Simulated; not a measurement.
Computed with DFT PBE, scalar-relativistic, plane waves, PAW. Settings: cutoff 420 eV, Γ-centred meshes spaced at most about 0.3 Å⁻¹, and about 0.25 Å⁻¹ or finer for metals (2π included), Gaussian smearing. Collinear spin in cells that started with moments and kept them past the coarse steps, no spin elsewhere.

Temperature and zero-point effects are left out. Lower structures may exist.

Question: Which of these relaxed structures of TiAl2 is the lowest in energy?
A.

```xyz
6
Lattice="4.9732 0.0000 0.0000 0.0000 4.9732 0.0000 0.0000 0.0000 5.0758" Properties=species:S:1:pos:R:3 pbc="T T T"
Ti    2.4866    0.0000    0.0000
Ti    0.0000    2.4866    0.0000
Al    0.0000    0.0000    0.0000
Al    2.4866    2.4866    1.2576
Al    2.4866    2.4866    3.8182
Al    0.0000    0.0000    2.5379
```

B.

```xyz
3
Lattice="2.7217 0.0000 0.0000 0.0000 2.8041 0.0000 0.0000 0.0000 7.3219" Properties=species:S:1:pos:R:3 pbc="T T T"
Ti    0.0000    1.4021    3.6609
Al    0.0000    0.0000    6.0115
Al    0.0000    0.0000    1.3104
```

C.

```xyz
3
Lattice="4.5425 0.0000 0.0000 -2.2713 3.9339 0.0000 0.0000 0.0000 2.8235" Properties=species:S:1:pos:R:3 pbc="T T T"
Ti    0.0000    2.6226    1.4118
Al    2.2713    1.3113    1.4118
Al    0.0000    0.0000    0.0000
```

D.

```xyz
6
Lattice="1.9663 -6.0751 0.0000 1.9663 6.0751 0.0000 0.0000 0.0000 4.0085" Properties=species:S:1:pos:R:3 pbc="T T T"
Ti    1.9663   -1.8960    0.0000
Ti    1.9663    1.8960    0.0000
Al    0.0000    0.0000    0.0000
Al    1.9663   -3.9742    2.0042
Al    1.9663    3.9742    2.0042
Al    1.9663    0.0000    2.0042
```

Answer: D. It has Ti and Al ordered on fcc sites, space group Cmmm (No. 65); the next, C, with space group P-6m2 (No. 187), lies 0.46 eV/atom higher. Largest moments: D no spin, C 0.6 μB, B no spin, A no spin. Counting all near atoms (those within 1.25 times the shortest distance at each site; a slash parts the counts of unlike sites), the lowest has Ti 12, Al 12 and the next has Ti 11, Al 11/14.

Another magnetic order may lie lower. The Cmmm cell at 16.0 Å³/atom was relaxed from a cell as deposited in COD. With atoms moved at random, Cmmm came back. Other cells relaxed within their symmetry can be saddle points. Some candidate types were left out of the draw beforehand, so a known form may be missing.

Cost: 4 of the runs behind this (PBE cell relaxation; inputs of 3 to 6 atoms) needed 68 s to 2.4 min of wall time each, on one thread of Arm Neoverse V1. Launch command: `dft run input.yaml --threads 1 --pin off --max-ram 2560MiB --backend cpu --events-out ev --progress --plain --runs-dir out`. The hosts were shared with other jobs. The program was a development build.
